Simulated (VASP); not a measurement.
# MgCO3 (R-3c) in VASP: band structure with PBEsol

Aim: the band structure of MgCO3 with PBEsol.

Program: VASP 6.6.1. These are calculated values, not measurements. Logs are shortened: lines on timing, memory, paths and dates and some standing lists are left out, and cuts for length are marked.

## Step 1: The structure

The structure is trigonal, space group R-3c (No. 167). The conventional cell has a = 4.648 Å, b = 4.648 Å, c = 14.881 Å, α = 90.00°, β = 90.00°, γ = 120.00°. Mg (site symmetry -3) has 6 O at 2.10 Å as nearest neighbours. C (site symmetry 32) has 3 O at 1.29 Å as nearest neighbours. O (site symmetry 2) is surrounded by 1 C at 1.29 Å.

## Step 2: Band structure, PBEsol

The input, POSCAR:

```
MgCO3                                   
1.0
    2.3241925933      1.3418732208      4.9602828765
   -2.3241925933      1.3418732208      4.9602828765
    0.0000000000     -2.6837464416      4.9602828765
  Mg              C               O             
     2     2     6
Direct
     0.0000000000000000    0.0000000000000000    0.0000000000000000
     0.5000000000000000    0.5000000000000000    0.5000000000000000
     0.2500000000000000    0.2500000000000000    0.2500000000000000
     0.7500000000000000    0.7500000000000000    0.7500000000000000
     0.5280923268546331    0.9719076731453669    0.2500000000000000
     0.2500000000000355    0.5280923268546687    0.9719076731452958
     0.9719076731453313    0.2499999999999645    0.5280923268547042
     0.4719076731453669    0.0280923268546331    0.7500000000000000
     0.7499999999999645    0.4719076731453313    0.0280923268547042
     0.0280923268546687    0.7500000000000355    0.4719076731452958
```

The input, INCAR.step1:

```
SYSTEM = MgCO3
PREC = Accurate
ENCUT = 520
EDIFF = 1E-7
ISMEAR = 0
SIGMA = 0.02
LREAL = .False.
LASPH = .True.
NELM = 80
ALGO = Normal
ISIF = 2
LWAVE = .False.
LCHARG = .True.
GGA = PS
NBANDS = 35
KPAR = 4
```

The input, KPOINTS.step1:

```
Automatic mesh
0
Gamma
  9 9 9
  0 0 0
```

The input, INCAR.step2:

```
SYSTEM = MgCO3
PREC = Accurate
ENCUT = 520
EDIFF = 1E-7
ISMEAR = 0
SIGMA = 0.05
LREAL = .False.
LASPH = .True.
NELM = 80
ALGO = Normal
ISIF = 2
LWAVE = .False.
LCHARG = .False.
GGA = PS
NBANDS = 35
KPAR = 4
ICHARG = 11
```

The input, KPOINTS.step2:

```
path GLB1,BZGX,QFP1Z,LP
15
line-mode
reciprocal
 0.0000000000  0.0000000000  0.0000000000  G
 0.5000000000  0.0000000000  0.0000000000  L

 0.5000000000  0.0000000000  0.0000000000  L
 0.5000000000  0.2142643798 -0.2142643798  B1

 0.7857356202  0.5000000000  0.2142643798  B
 0.5000000000  0.5000000000  0.5000000000  Z

 0.5000000000  0.5000000000  0.5000000000  Z
 0.0000000000  0.0000000000  0.0000000000  G

 0.0000000000  0.0000000000  0.0000000000  G
 0.3571321899  0.0000000000 -0.3571321899  X

 0.6428678101  0.3571321899  0.0000000000  Q
 0.5000000000  0.5000000000  0.0000000000  F

 0.5000000000  0.5000000000  0.0000000000  F
 0.6428678101  0.6428678101  0.2142643798  P1

 0.6428678101  0.6428678101  0.2142643798  P1
 0.5000000000  0.5000000000  0.5000000000  Z

 0.5000000000  0.0000000000  0.0000000000  L
 0.7857356202  0.3571321899  0.3571321899  P
```

Potentials or basis: VASP PAW PBE potentials, release 64 (Mg, C, O).

Launch:

```console
> cat potpaw_PBE.64/Mg/POTCAR potpaw_PBE.64/C/POTCAR potpaw_PBE.64/O/POTCAR > POTCAR
> cp INCAR.step1 INCAR
> cp KPOINTS.step1 KPOINTS
> mpirun -np 4 vasp_std > vasp.out
> cp INCAR.step2 INCAR
> cp KPOINTS.step2 KPOINTS
> mpirun -np 4 vasp_std > vasp.out
```

OUTCAR:

```text
SYSTEM = MgCO3
   PREC = Accurate
   ENCUT = 520
   EDIFF = 1E-7
   ISMEAR = 0
   LREAL = .False.
   LASPH = .True.
   NELM = 80
   ISIF = 2
   GGA = PS
   ICHARG = 11

 ion  position               nearest neighbor table
   1  0.000  0.000  0.000-   6 2.10   9 2.10   8 2.10   5 2.10   7 2.10  10 2.10   2 3.65   2 3.65
                             2 3.65   2 3.65   2 3.65   2 3.65
   2  0.500  0.500  0.500-   7 2.10  10 2.10   8 2.10   5 2.10   9 2.10   6 2.10   1 3.65   1 3.65
                             1 3.65   1 3.65   1 3.65   1 3.65
   3  0.250  0.250  0.250-   5 1.29   6 1.29   7 1.29
   4  0.750  0.750  0.750-   8 1.29   9 1.29  10 1.29
   5  0.528  0.972  0.250-   3 1.29   2 2.10   1 2.10
   6  0.250  0.528  0.972-   3 1.29   1 2.10   2 2.10
   7  0.972  0.250  0.528-   3 1.29   2 2.10   1 2.10
   8  0.472  0.028  0.750-   4 1.29   2 2.10   1 2.10
   9  0.750  0.472  0.028-   4 1.29   1 2.10   2 2.10
  10  0.028  0.750  0.472-   4 1.29   2 2.10   1 2.10

  LATTYP: Found a trigonal (rhomboedric) cell.
 ALAT       =     5.6397607366
 COS(alpha) =     0.6603333855

  Lattice vectors:

 A1 = (   2.3241925933,   1.3418732208,   4.9602828765)
 A2 = (  -2.3241925933,   1.3418732208,   4.9602828765)
 A3 = (   0.0000000000,  -2.6837464416,   4.9602828765)

Analysis of symmetry for initial positions (statically):
=====================================================================
 Subroutine PRICEL returns:
 Original cell was already a primitive cell.

 Routine SETGRP: Setting up the symmetry group for a
 trigonal (rhombohedral) supercell.

 Subroutine GETGRP returns: Found 12 space group operations
 (whereof  6 operations were pure point group operations)
 out of a pool of 12 trial point group operations.

The static configuration has the point symmetry S_6 .
 The point group associated with its full space group is D_3d.

Analysis of symmetry for dynamics (positions and initial velocities):
=====================================================================
 Subroutine PRICEL returns:
 Original cell was already a primitive cell.

 Routine SETGRP: Setting up the symmetry group for a
 trigonal (rhombohedral) supercell.

 Subroutine GETGRP returns: Found 12 space group operations
 (whereof  6 operations were pure point group operations)
 out of a pool of 12 trial point group operations.

The dynamic configuration has the point symmetry S_6 .
 The point group associated with its full space group is D_3d.
[... 109 lines left out ...]
   LREAL  =      F    real-space projection
   EDIFFG = 0.1E-05   stopping-criterion for IOM
   NSW    =      0    number of steps for IOM
   IBRION =     -1    ionic relax: 0-MD 1-quasi-New 2-CG
   NFREE  =      0    steps in history (QN), initial steepest desc. (CG)
   ISIF   =      2    stress and relaxation
   ISYM   =      2    0-nonsym 1-usesym 2-fastsym
   POTIM  = 0.5000    time-step for ionic-motion
   TEBEG  =    0.0;   TEEND  =   0.0 temperature during run
   PSTRESS=    0.0 pullay stress
   NELECT =      48.0000    total number of electrons
   NUPDOWN=      -1.0000    fix difference up-down
   EMIN   =  10.00;   EMAX   =-10.00  energy-range for DOS
   EFERMI =   0.00;   METHOD = LEGACY
   ISMEAR =     0;   SIGMA  =   0.05  broadening in eV -4-tet -1-fermi 0-gaus
   EFERMI_NEDOS =   21; number of points for ismear=-14 and -15
   IALGO  =     38    algorithm
   IMIX   =      4    mixing-type and parameters
     AMIX     =   0.40;   BMIX     =  1.00
     AMIX_MAG =   1.60;   BMIX_MAG =  1.00
  volume/ion in A,a.u.               =       9.28        62.64
  Fermi-wavevector in a.u.,A,eV,Ry     =   1.314039  2.483173 23.493147  1.726698
  Thomas-Fermi vector in A             =   2.444319
   LORBIT       =      0    0 simple, 1 ext, 2 COOP (PROOUT), +10 PAW based schemes
   GGA     = PS    functional components
   LHFCALC =     F    Hartree Fock is set to
   AEXX    =    0.0000 exact exchange contribution
   IVDW    =     0    specifies the selected vdW correction
   LEPSILON=     F    determine dielectric tensor
   LRPA    =     F    only Hartree local field effects (RPA)
 non-spin polarized calculation
 Gauss-broadening in eV      SIGMA  =   0.05
  energy-cutoff  :      520.00
  volume of cell :       92.82
 maximum number of plane-waves:      2518

 number of electron      48.0000012 magnetization

 Free energy of the ion-electron system (eV)
  ---------------------------------------------------
  ext. energy  EPLUGINS =         0.00000000
  ---------------------------------------------------
  free energy    TOTEN  =       -74.85178047 eV

  energy without entropy =      -74.85178047  energy(sigma->0) =      -74.85178047

 E-fermi :   2.2008     XC(G=0): -10.7898

 val. band max:        1.9839225933   @ k =   0.3061   0.0000  -0.3061
 cond. band min:       6.9478899457   @ k =   0.3571   0.3571   0.3571
 fundamental gap:      4.9639673523
 Fermi energy:         2.2007566863

 k-point     1 :       0.0000    0.0000    0.0000
  band No.  band energies     occupation
      1     -19.9884      2.00000
      2     -19.4098      2.00000
      3     -16.4730      2.00000
      4     -16.4730      2.00000
      5     -16.2907      2.00000
      6     -16.2907      2.00000
[... 901 lines left out ...]
     34      14.4532      0.00000
     35      16.3846      0.00000

 [... further k-points ...]
[... 5 lines left out ...]
  --------------------------------------------------------------------------------------
  -------------------------------------------------------------------------------------
  Total        0.5559830      0.5559830      0.0450767      0.0000000      0.0000000      0.0000000
  in kB        9.5968970      9.5968970      0.7780743      0.0000000      0.0000000      0.0000000
  external PRESSURE =       6.6572894 kB  Pullay stress =       0.0000000 kB

 VOLUME and BASIS-vectors are now :
 -----------------------------------------------------------------------------
  energy-cutoff  :      520.00
  volume of cell :       92.82
      direct lattice vectors                 reciprocal lattice vectors
     2.324192593  1.341873221  4.960282876     0.215128471  0.124204481  0.067200469
    -2.324192593  1.341873221  4.960282876    -0.215128471  0.124204481  0.067200469
     0.000000000 -2.683746442  4.960282876     0.000000000 -0.248408962  0.067200469

 POSITION                                       TOTAL-FORCE (eV/Angst)
 -----------------------------------------------------------------------------------
      0.00000      0.00000      0.00000        -0.000000     -0.000000      0.000000
      0.00000      0.00000      7.44042        -0.000000     -0.000000      0.000000
      0.00000      0.00000      3.72021        -0.000000     -0.000000      0.000000
      0.00000      0.00000     11.16064        -0.000000     -0.000000      0.000000
     -1.03151      1.34187      8.68050        -0.001773     -0.000000     -0.000000
     -0.64634     -1.56425      8.68050         0.000886     -0.001535      0.000000
      1.67785      0.22238      8.68050         0.000886      0.001535      0.000000
      1.03151     -1.34187      6.20035         0.001773     -0.000000      0.000000
      0.64634      1.56425      6.20035        -0.000886      0.001535      0.000000
     -1.67785     -0.22238      6.20035        -0.000886     -0.001535      0.000000
 -----------------------------------------------------------------------------------
    total drift:                               -0.000000      0.000000     -0.000000

  FREE ENERGIE OF THE ION-ELECTRON SYSTEM (eV)
  ---------------------------------------------------
  free  energy   TOTEN  =       -74.8517804667 eV

  energy  without entropy=      -74.8517804667  energy(sigma->0) =      -74.85178047
```

OUTCAR.step1:

```text
SYSTEM = MgCO3
   PREC = Accurate
   ENCUT = 520
   EDIFF = 1E-7
   ISMEAR = 0
   LREAL = .False.
[... 1172 lines left out ...]
      1.03151     -1.34187      6.20035         0.000163      0.000000      0.000000
      0.64634      1.56425      6.20035        -0.000081      0.000141      0.000000
     -1.67785     -0.22238      6.20035        -0.000081     -0.000141      0.000000
 -----------------------------------------------------------------------------------
    total drift:                               -0.000000      0.000000     -0.000000

  FREE ENERGIE OF THE ION-ELECTRON SYSTEM (eV)
  ---------------------------------------------------
  free  energy   TOTEN  =       -74.9719906646 eV

  energy  without entropy=      -74.9719906646  energy(sigma->0) =      -74.97199066
```

OSZICAR.step1:

```text
N       E                     dE             d eps       ncg     rms          rms(c)
DAV:   1     0.239466911675E+03    0.23947E+03   -0.26154E+04  6230   0.130E+03
DAV:   2    -0.664175210102E+02   -0.30588E+03   -0.29272E+03  7581   0.293E+02
DAV:   3    -0.805569790899E+02   -0.14139E+02   -0.14062E+02  7598   0.648E+01
DAV:   4    -0.806772598616E+02   -0.12028E+00   -0.12019E+00  7316   0.660E+00
DAV:   5    -0.806789834352E+02   -0.17236E-02   -0.17232E-02  7355   0.766E-01    0.162E+01
DAV:   6    -0.751133058368E+02    0.55657E+01   -0.18405E+01  6984   0.237E+01    0.603E+00
DAV:   7    -0.750151954050E+02    0.98110E-01   -0.89445E-01  7182   0.519E+00    0.351E+00
DAV:   8    -0.749775970608E+02    0.37598E-01   -0.23678E-01  7392   0.276E+00    0.684E-01
DAV:   9    -0.749711376345E+02    0.64594E-02   -0.34656E-02  7324   0.112E+00    0.258E-01
DAV:  10    -0.749718412720E+02   -0.70364E-03   -0.44953E-03  7379   0.397E-01    0.645E-02
DAV:  11    -0.749719872077E+02   -0.14594E-03   -0.20175E-04  6604   0.976E-02    0.101E-02
DAV:  12    -0.749719893117E+02   -0.21041E-05   -0.22673E-05  7809   0.297E-02    0.572E-03
DAV:  13    -0.749719907597E+02   -0.14479E-05   -0.27236E-06  6689   0.989E-03    0.210E-03
DAV:  14    -0.749719906646E+02    0.95034E-07   -0.26364E-07  6574   0.335E-03
   1 F= -.74971991E+02 E0= -.74971991E+02  d E =-.957458E-18
```

It took 5.9 min on 4 MPI ranks of AMD EPYC 7R43 (Zen 3), shared host; peak memory 0.44 GiB.

What came out:

```yaml
Band_gap_on_the_k_mesh: 4.97 eV, indirect (least direct gap 5.58 eV)
Band_gap_along_the_path: 4.96 eV, indirect (least direct gap 5.58 eV)
```

Levels at the corners of the path, in eV from the valence-band top:
| point | band 22 | band 23 | band 24 | band 25 | band 26 | band 27 |
| --- | --- | --- | --- | --- | --- | --- |
| Γ | -0.90 | -0.40 | -0.40 | 5.31 | 5.82 | 6.17 |
| L | -1.07 | -0.11 | -0.11 | 5.68 | 5.68 | 9.06 |
| L | -1.07 | -0.11 | -0.11 | 5.68 | 5.68 | 9.06 |
| B1 | -0.99 | -0.06 | -0.06 | 5.83 | 5.83 | 9.35 |
| B | -0.99 | -0.06 | -0.06 | 5.83 | 5.83 | 9.35 |
| Z | -0.97 | -0.97 | -0.97 | 5.07 | 5.07 | 8.53 |
| Z | -0.97 | -0.97 | -0.97 | 5.07 | 5.07 | 8.53 |
| Γ | -0.90 | -0.40 | -0.40 | 5.31 | 5.82 | 6.17 |
| Γ | -0.90 | -0.40 | -0.40 | 5.31 | 5.82 | 6.17 |
| X | -0.88 | -0.03 | -0.01 | 5.82 | 5.86 | 9.14 |
| Q | -0.88 | -0.03 | -0.01 | 5.82 | 5.86 | 9.14 |
| F | -0.74 | -0.20 | -0.11 | 5.68 | 6.02 | 8.71 |
| F | -0.74 | -0.20 | -0.11 | 5.68 | 6.02 | 8.71 |
| P1 | -0.84 | -0.22 | -0.17 | 5.64 | 5.89 | 9.00 |
| P1 | -0.84 | -0.22 | -0.17 | 5.64 | 5.89 | 9.00 |
| Z | -0.97 | -0.97 | -0.97 | 5.07 | 5.07 | 8.53 |
| L | -1.07 | -0.11 | -0.11 | 5.68 | 5.68 | 9.06 |
| P | -0.84 | -0.22 | -0.17 | 5.64 | 5.89 | 9.00 |

Caveat: the log is that of the step along the path at fixed density, whose energy, stress, charges and moments have no meaning; the PAW data sets were made with another functional, which shifts forces and pressure a little. PBEsol gaps usually lie below the measured ones, often by a third to a half.
